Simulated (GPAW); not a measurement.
# PbO (Litharge) (P4/nmm) in GPAW: further runs

Aim: see how the results for PbO (Litharge) move with the level of theory and the settings. Levels: r2SCAN, PBE. Tasks: single point.

All numbers are computed with GPAW 26.7.0; they aren't measurements. Logs are shortened: lines on timing, memory, paths and dates and some standing lists are left out, and cuts for length are marked. The log counts tension as positive stress, the text compression.

### 1 The crystal as given

It takes space group P4/nmm (No. 129, tetragonal). The conventional cell has a = 3.990 Å, b = 3.990 Å, c = 5.010 Å, α = 90.00°, β = 90.00°, γ = 90.00°. Pb (site symmetry 4mm) is surrounded by 4 O at 2.33 Å. O (site symmetry -4m2) is surrounded by 4 Pb at 2.33 Å.

### 2 Single point, r2SCAN

run.py

```python
from ase.dft.bandgap import bandgap
from ase.io import read, write
from ase.units import GPa
from gpaw import GPAW, PW

atoms = read('PbO.cif')

calc = GPAW(mode=PW(600),
            xc='MGGA_X_R2SCAN+MGGA_C_R2SCAN',
            kpts={'size': (6, 6, 5), 'gamma': True},
            occupations={'name': 'fermi-dirac', 'width': 0.05},
            nbands=33,
            maxiter=120,
            txt='gpaw.txt')
atoms.calc = calc
energy = atoms.get_potential_energy()
forces = atoms.get_forces()
stress = atoms.get_stress()
calc.write('gs.gpw')
write('result.traj', atoms)
print(f'Energy: {energy:.6f} eV')
print('Forces (eV/A):')
print(forces.round(4))
print('Stress (GPa):', (stress / GPa).round(3))
print('Fermi level:', round(calc.get_fermi_level(), 4), 'eV')
print(f'Gap: {bandgap(calc)[0]:.4f} eV, direct: {bandgap(calc, direct=True)[0]:.4f} eV')
```

PbO.cif

```cif
data_PbO
_cell_length_a 3.99000000
_cell_length_b 3.99000000
_cell_length_c 5.01000000
_cell_angle_alpha 90.00000000
_cell_angle_beta 90.00000000
_cell_angle_gamma 90.00000000
_space_group_name_H-M_alt 'P4/nmm'
_space_group_name_Hall 'P 4ab 2ab -1ab'
_space_group_IT_number 129
loop_
_space_group_symop_operation_xyz
'x,y,z'
'-y+1/2,x+1/2,z'
'-x,-y,z'
'y+1/2,-x+1/2,z'
'x+1/2,-y+1/2,-z'
'-y,-x,-z'
'-x+1/2,y+1/2,-z'
'y,x,-z'
'-x+1/2,-y+1/2,-z'
'y,-x,-z'
'x+1/2,y+1/2,-z'
'-y,x,-z'
'-x,y,z'
'y+1/2,x+1/2,z'
'x,-y,z'
'-y+1/2,-x+1/2,z'
loop_
_atom_site_label
_atom_site_type_symbol
_atom_site_symmetry_multiplicity
_atom_site_Wyckoff_symbol
_atom_site_fract_x
_atom_site_fract_y
_atom_site_fract_z
_atom_site_occupancy
Pb1 Pb 2 c 0.5000000000 0.0000000000 0.7600000000 1
O1 O 2 a 0.5000000000 0.5000000000 0.0000000000 1
```

Potentials or basis: GPAW PAW data sets (gpaw-data 1.2.1), pw.

On the command line:

```sh
$ OMP_NUM_THREADS=1 python run.py
```

gpaw.txt:

```text
__  _  _
 | _ |_)|_||  |
 |__||  | ||/\| - 26.7.0

Input parameters:
  mode=PW(ecut=600.0),
  kpts=MonkhorstPack(size=(6, 6, 5), gamma=True),
  maxiter=120,
  nbands=33,
  occupations=Occupations(name='fermi-dirac', width=0.05),
  xc=XC(name='MGGA_X_R2SCAN+MGGA_C_R2SCAN')

Diagonalizing LCAO Hamiltonian
Converting LCAO to pw mode
   .---------.
  /|         |
 * |         |
 | |  Pb     |
 | |         |
 | |         |
 |Pb---------.
 |/    O    /
 O---------*

Atoms  # Å, Bohr magnetons
|   | symbol |        x |        y |        z |    initial magnetic moments |
|---|--------|----------|----------|----------|-----------------------------|
| 0 |     Pb | 1.995000 | 0.000000 | 3.807600 | ( 0.0000,  0.0000,  0.0000) |
| 1 |     Pb | 0.000000 | 1.995000 | 1.202400 | ( 0.0000,  0.0000,  0.0000) |
| 2 |      O | 1.995000 | 1.995000 | 0.000000 | ( 0.0000,  0.0000,  0.0000) |
| 3 |      O | 0.000000 | 0.000000 | 0.000000 | ( 0.0000,  0.0000,  0.0000) |

Unit cell  # Å
| periodic |        x |        y |        z |  lengths |    angles |
|----------|----------|----------|----------|----------|-----------|
|      yes | 3.990000 | 0.000000 | 0.000000 | 3.990000 | 90.000000 |
|      yes | 0.000000 | 3.990000 | 0.000000 | 3.990000 | 90.000000 |
|      yes | 0.000000 | 0.000000 | 5.010000 | 5.010000 | 90.000000 |

Number of symmetries: 8
Symmetry operations  # r_c * U_cc + t_c -> r_c
|   | kind |            matrix            |
|---|------|------------------------------|
| 0 |  E   |  1, 0, 0,  0, 1, 0,  0, 0, 1 |
| 1 |  σ   |  1, 0, 0,  0,-1, 0,  0, 0, 1 |
| 2 |  C2  |  0, 1, 0,  1, 0, 0,  0, 0,-1 |
| 3 |  S4  |  0, 1, 0, -1, 0, 0,  0, 0,-1 |
| 4 |  S4  |  0,-1, 0,  1, 0, 0,  0, 0,-1 |
| 5 |  C2  |  0,-1, 0, -1, 0, 0,  0, 0,-1 |
| 6 |  σ   | -1, 0, 0,  0, 1, 0,  0, 0, 1 |
| 7 |  C2  | -1, 0, 0,  0,-1, 0,  0, 0, 1 |

BZ-sampling:
  Number of BZ points: 180
  Number of IBZ points: 30

  Monkhorst-Pack size: [6, 6, 5]
  Monkhorst-Pack shift: [0.08333333333333333, 0.08333333333333333, 0.0]

K-points  # in reciprocal-cell coordinates
|     |                                coordinates |     weight |
|-----|--------------------------------------------|------------|
|   0 | (  0.00000000,   0.00000000,   0.00000000) | 0.00555556 |
|   1 | (  0.00000000,   0.00000000,   0.20000000) | 0.01111111 |
|   2 | (  0.00000000,   0.00000000,   0.40000000) | 0.01111111 |
|   3 | (  0.16666667,   0.00000000,   0.00000000) | 0.02222222 |
|   4 | (  0.16666667,   0.00000000,   0.20000000) | 0.04444444 |
|   5 | (  0.16666667,   0.00000000,   0.40000000) | 0.04444444 |
|   6 | (  0.16666667,   0.16666667,   0.00000000) | 0.02222222 |
|   7 | (  0.16666667,   0.16666667,   0.20000000) | 0.04444444 |
|   8 | (  0.16666667,   0.16666667,   0.40000000) | 0.04444444 |
|   9 | (  0.33333333,   0.00000000,   0.00000000) | 0.02222222 |
| ... |                                            |            |
|  29 | (  0.50000000,   0.50000000,   0.40000000) | 0.01111111 |

Plane wave coefficients: 2692
Cutoff: 600.0 eV

Spin-components: 1 (collinear spins)
Bands:           33
Projectors:      22
Spin-degeneracy: 2
Datatype:        complex128

Parallelization:
  kpt:    1
  domain: 1
  band:   1

Density:
  Valence electrons: 40.0
  Components: 1
  Grid points: [24 24 30]
  Charge: 0.0  # |e|

Potential:
  Grid points: [24 24 30]

species:
  Pb:
    name:    Lead
    Z:       82.0
    valence: 14
    core:    68
    charge:  0.0  # [|e|]
    compensation charges:
      type: gauss
      rc: 0.38  # [Å]
      lmax: 2
    cutoffs:
      filter: 2.36  # [Å]
      core: 2.43  # [Å]
    projectors
    | kind |    occ | energy [eV] | rcut [Å] |
    |------|--------|-------------|----------|
    |   6s |  2.000 |     -11.969 |    1.259 |
    |   6p |  2.000 |      -3.506 |    1.275 |
    |   5d | 10.000 |     -21.211 |    1.217 |
    |    s |        |      15.243 |    1.259 |
    |    p |        |      23.705 |    1.275 |
    |    d |        |       6.001 |    1.217 |

    Using partial waves for Pb as LCAO basis

  O:
    name:    Oxygen
    Z:       8.0
    valence: 6
    core:    2
    charge:  0.0  # [|e|]
    compensation charges:
      type: gauss
      rc: 0.21  # [Å]
      lmax: 2
    cutoffs:
      filter: 1.17  # [Å]
      core: 0.83  # [Å]
    projectors
    | kind |    occ | energy [eV] | rcut [Å] |
    |------|--------|-------------|----------|
    |   2s |  2.000 |     -23.961 |    0.688 |
    |   2p |  4.000 |      -9.029 |    0.598 |
    |    s |        |       3.251 |    0.688 |
    |    p |        |      18.182 |    0.598 |
    |    d |        |       0.000 |    0.619 |

    Using partial waves for O as LCAO basis

Reference energy: -1138630.631331  # eV

eigensolver:
  PPCG
  Converge bands: occupied
  niter=2

density mixing:
  MSR1-Mixer
  Pratt-step length: 0.05
  Maximum mixing coefficient: 0.75
  Old densities: 10
  SVD Regularization: 0.005
  Good broyden scale: 1.0
  Trust region scale: 1.0
  Backstep threshold: 4.0
  History deletion threshold: 6.0
  Fourier metric: weight=20.0, sigma=0.015

occupation numbers:
  Fermi-Dirac:
    width: 0.0500  # eV

poisson solver:
  ecut: 4800.0  # eV

xc functional:
  name: MGGA_X_R2SCAN+MGGA_C_R2SCAN with 2 nearest neighbor stencil

convergence criteria:
- Maximum [total energy] change in last 3 cyles: 0.0005 eV / valence electron
- Maximum integral of absolute [dens]ity change: 0.0001 electrons / valence electron
- Maximum integral of absolute [eigenst]ate change: 4e-08 eV^2 / valence electron
maximum number of iterations: 120

SCF iterations
|iter     | |      energy | eigst |  dens |
|---------|-|-------------|-------|-------|
|iter:   1| |  -73.265938 | +0.13 |       |
|iter:   2| |  -60.874852 | -0.91 | -0.97 |
|iter:   3| |  -58.655827 | -0.38 | -1.01 |
|iter:   4| |  -58.459322 | -1.62 | -1.42 |
|iter:   5| |  -58.480362 | -2.59 | -1.70 |
|iter:   6| |  -58.479532 | -4.02 | -2.68 |
|iter:   7| |  -58.479831c| -4.61 | -2.98 |
|iter:   8| |  -58.479830c| -5.54 | -3.63 |
|iter:   9| |  -58.479828c| -6.69 | -4.15c|
|iter:  10| |  -58.479829c| -7.15 | -4.60c|
|iter:  11| |  -58.479830c| -7.47c| -4.88c|

Converged in 11 steps
Energy contributions relative to reference atoms: (reference = -1138630.631331)

Energy contributions:
  Kinetic:          57.684122
  Coulomb:         -54.811173
  Zero:             -0.085565
  External:          0.000000
  Xc:              -61.267214
  Entropy:          -0.000000
  Spinorbit:         0.000000
  ----------------------------
  Free energy:     -58.479830
  Extrapolated:    -58.479830

dipole moment: (-27.897016, -27.897016, -28.209908)  # |e|*Ang

Fermi level: 6.128
Eigenvalues  # (at kpt = [0.000, 0.000, 0.000])
| band index |      eig [eV] | occ [0-2] |
|------------|---------------|-----------|
|          0 |       -13.927 |     2.000 |
|        ... |               |           |
|         12 |        -1.803 |     2.000 |
|         13 |        -1.465 |     2.000 |
|         14 |         1.048 |     2.000 |
|         15 |         1.048 |     2.000 |
|         16 |         3.591 |     2.000 |
|         17 |         3.667 |     2.000 |
[... 8 lines left out ...]
|         26 |        13.230 |     0.000 |
|         27 |        14.019 |     0.000 |
|        ... |               |           |
|         32 |        22.473 |     0.000 |

Gap: 1.431 eV
Transition (v -> c):
  (s=0, k=0, n=19, [0.00, 0.00, 0.00]) -> (s=0, k=27, n=20, [0.50, 0.50, 0.00])
Direct/indirect transitions are different
Direct gap: 2.548 eV
Transition at: (s=0, k=27, n=19, [0.50, 0.50, 0.00])

Forces  # eV/Ang
|       x |       y |        z |
|---------|---------|----------|
| 0.00000 | 0.00000 |  0.41421 |  # Pb   0
| 0.00000 | 0.00000 | -0.41421 |  # Pb   1
| 0.00000 | 0.00000 |  0.00000 |  # O    2
| 0.00000 | 0.00000 |  0.00000 |  # O    3

Stress tensor  # eV/Ang^3
|        x |        y |        z |
|----------|----------|----------|
| 0.017651 | 0.000000 | 0.000000 |
| 0.000000 | 0.017651 | 0.000000 |
| 0.000000 | 0.000000 | 0.017969 |

# Writing to gs.gpw (mode='')
```

Run time: 2.3 min. Hardware: 1 thread of Arm Neoverse V2, shared host; peak memory 0.34 GiB.

What came out:

| Quantity | Value |
| --- | --- |
| Free energy | -58.4798 eV |
| Pressure | -2.8 GPa |
| Largest force | 0.414 eV/Å |
| Band gap on the k mesh | 1.43 eV, indirect (least direct gap 2.55 eV) |

Forces in eV/Å, atoms in the order of the input:
```
Pb   0.000  0.000  0.414
Pb   0.000  0.000 -0.414
O    0.000  0.000  0.000
O    0.000  0.000  0.000
```

Levels at points of the mesh, in eV from the valence-band top:
| k point | band 16 | band 17 | band 18 | band 19 | band 20 | band 21 | band 22 | band 23 | band 24 | band 25 |
| --- | --- | --- | --- | --- | --- | --- | --- | --- | --- | --- |
| (0.00, 0.00, 0.00) | -4.36 | -1.81 | -1.74 | -1.74 | 0.00 | 2.81 | 5.91 | 5.91 | 5.92 | 7.04 |
| (0.50, 0.00, 0.00) | -3.28 | -3.09 | -3.09 | -1.74 | -1.74 | 3.74 | 3.74 | 7.02 | 7.02 | 7.05 |
| (0.50, 0.50, 0.00) | -3.52 | -1.76 | -1.76 | -1.12 | -1.12 | 1.43 | 1.43 | 5.64 | 5.64 | 8.35 |

Caveat: the cutoff is short for stress and forces, so pressures can be off by a GPa or more; the PAW data sets were made with another functional, which shifts forces and pressure a little; spin-orbit coupling is left out, which as a rule narrows the gap of such compounds by several tenths of an eV; an odd mesh through Γ misses points on the zone boundary, where band edges often lie. r2SCAN opens gaps a little over a GGA but as a rule still falls short of measured ones.

### 3 Single point, PBE

Edit run.py of step 2 so:

```diff
@@ -8,3 +8,3 @@
 calc = GPAW(mode=PW(600),
-            xc='MGGA_X_R2SCAN+MGGA_C_R2SCAN',
+            xc='PBE',
             kpts={'size': (6, 6, 5), 'gamma': True},
```

PbO.cif is that of step 2.

Potentials or basis: GPAW PAW data sets (gpaw-data 1.2.1), pw.

On the command line:

```sh
$ OMP_NUM_THREADS=1 python run.py
```

gpaw.txt:

```text
__  _  _
 | _ |_)|_||  |
 |__||  | ||/\| - 26.7.0

Input parameters:
  mode=PW(ecut=600.0),
  kpts=MonkhorstPack(size=(6, 6, 5), gamma=True),
  maxiter=120,
  nbands=33,
  occupations=Occupations(name='fermi-dirac', width=0.05),
  xc=XC(name='PBE')

Diagonalizing LCAO Hamiltonian
Converting LCAO to pw mode
   .---------.
  /|         |
 * |         |
 | |  Pb     |
 | |         |
 | |         |
 |Pb---------.
 |/    O    /
 O---------*

Atoms  # Å, Bohr magnetons
|   | symbol |        x |        y |        z |    initial magnetic moments |
|---|--------|----------|----------|----------|-----------------------------|
| 0 |     Pb | 1.995000 | 0.000000 | 3.807600 | ( 0.0000,  0.0000,  0.0000) |
| 1 |     Pb | 0.000000 | 1.995000 | 1.202400 | ( 0.0000,  0.0000,  0.0000) |
| 2 |      O | 1.995000 | 1.995000 | 0.000000 | ( 0.0000,  0.0000,  0.0000) |
| 3 |      O | 0.000000 | 0.000000 | 0.000000 | ( 0.0000,  0.0000,  0.0000) |

Unit cell  # Å
| periodic |        x |        y |        z |  lengths |    angles |
|----------|----------|----------|----------|----------|-----------|
|      yes | 3.990000 | 0.000000 | 0.000000 | 3.990000 | 90.000000 |
|      yes | 0.000000 | 3.990000 | 0.000000 | 3.990000 | 90.000000 |
|      yes | 0.000000 | 0.000000 | 5.010000 | 5.010000 | 90.000000 |

Number of symmetries: 8
Symmetry operations  # r_c * U_cc + t_c -> r_c
|   | kind |            matrix            |
|---|------|------------------------------|
| 0 |  E   |  1, 0, 0,  0, 1, 0,  0, 0, 1 |
[... 141 lines left out ...]
|---------|-|-------------|-------|-------|
|iter:   1| |  -26.327300 | +0.05 |       |
|iter:   2| |  -24.950048 | -1.27 | -0.97 |
|iter:   3| |  -22.286679 | -0.66 | -1.03 |
|iter:   4| |  -22.254423 | -2.63 | -1.51 |
|iter:   5| |  -22.251760 | -2.61 | -1.72 |
|iter:   6| |  -22.251805c| -3.63 | -2.53 |
|iter:   7| |  -22.252014c| -4.81 | -2.98 |
|iter:   8| |  -22.252002c| -5.59 | -3.57 |
|iter:   9| |  -22.252002c| -6.27 | -4.19c|
|iter:  10| |  -22.252001c| -6.89 | -4.34c|
|iter:  11| |  -22.252001c| -8.18c| -4.73c|

Converged in 11 steps
Energy contributions relative to reference atoms: (reference = -1138630.631331)

Energy contributions:
  Kinetic:          42.492408
  Coulomb:         -41.278471
  Zero:              0.047791
  External:          0.000000
  Xc:              -23.513729
  Entropy:          -0.000000
  Spinorbit:         0.000000
  ----------------------------
  Free energy:     -22.252001
  Extrapolated:    -22.252001

dipole moment: (-27.954290, -27.954290, -28.193408)  # |e|*Ang

Fermi level: 6.209
Eigenvalues  # (at kpt = [0.000, 0.000, 0.000])
| band index |      eig [eV] | occ [0-2] |
|------------|---------------|-----------|
|          0 |       -12.650 |     2.000 |
|        ... |               |           |
|         12 |        -1.459 |     2.000 |
|         13 |        -1.071 |     2.000 |
|         14 |         1.420 |     2.000 |
|         15 |         1.420 |     2.000 |
|         16 |         3.941 |     2.000 |
|         17 |         4.011 |     2.000 |
[... 8 lines left out ...]
|         26 |        13.083 |     0.000 |
|         27 |        13.668 |     0.000 |
|        ... |               |           |
|         32 |        21.711 |     0.000 |

Gap: 1.127 eV
Transition (v -> c):
  (s=0, k=0, n=19, [0.00, 0.00, 0.00]) -> (s=0, k=27, n=20, [0.50, 0.50, 0.00])
Direct/indirect transitions are different
Direct gap: 2.137 eV
Transition at: (s=0, k=27, n=19, [0.50, 0.50, 0.00])

Forces  # eV/Ang
|        x |       y |        z |
|----------|---------|----------|
|  0.00000 | 0.00000 |  0.08087 |  # Pb   0
|  0.00000 | 0.00000 | -0.08087 |  # Pb   1
|  0.00000 | 0.00000 |  0.00000 |  # O    2
| -0.00000 | 0.00000 |  0.00000 |  # O    3

Stress tensor  # eV/Ang^3
|         x |         y |        z |
|-----------|-----------|----------|
| -0.001761 |  0.000000 | 0.000000 |
|  0.000000 | -0.001761 | 0.000000 |
|  0.000000 |  0.000000 | 0.003332 |

# Writing to gs.gpw (mode='')
```

Run time: 94 s. Hardware: 1 thread of Arm Neoverse N1, shared host; peak memory 0.21 GiB.

What came out:

| Property | Result |
| --- | --- |
| Free energy | -22.2520 eV |
| Pressure | 0.0 GPa |
| Largest force | 0.081 eV/Å |
| Band gap on the k mesh | 1.13 eV, indirect (least direct gap 2.14 eV) |

Forces in eV/Å, atoms in the order of the input:
```
Pb   0.000  0.000  0.081
Pb   0.000  0.000 -0.081
O    0.000  0.000  0.000
O    0.000  0.000  0.000
```

Stress tensor (GPa, compression positive):
```
 0.28  0.00  0.00
 0.00  0.28  0.00
 0.00  0.00 -0.53
```

Levels at points of the mesh, in eV from the valence-band top:
```
           k point  band 17  band 18  band 19  band 20  band 21  band 22  band 23  band 24
(0.00, 0.00, 0.00)    -1.69    -1.62    -1.62     0.00     2.39     5.52     5.52     5.55
(0.50, 0.00, 0.00)    -2.95    -2.95    -1.67    -1.67     3.38     3.38     6.57     6.57
(0.50, 0.50, 0.00)    -1.66    -1.66    -1.01    -1.01     1.13     1.13     5.25     5.25
```

Caveat: the cutoff is short for stress and forces, so pressures can be off by a GPa or more; spin-orbit coupling is left out, which as a rule narrows the gap of such compounds by several tenths of an eV; an odd mesh through Γ misses points on the zone boundary, where band edges often lie.
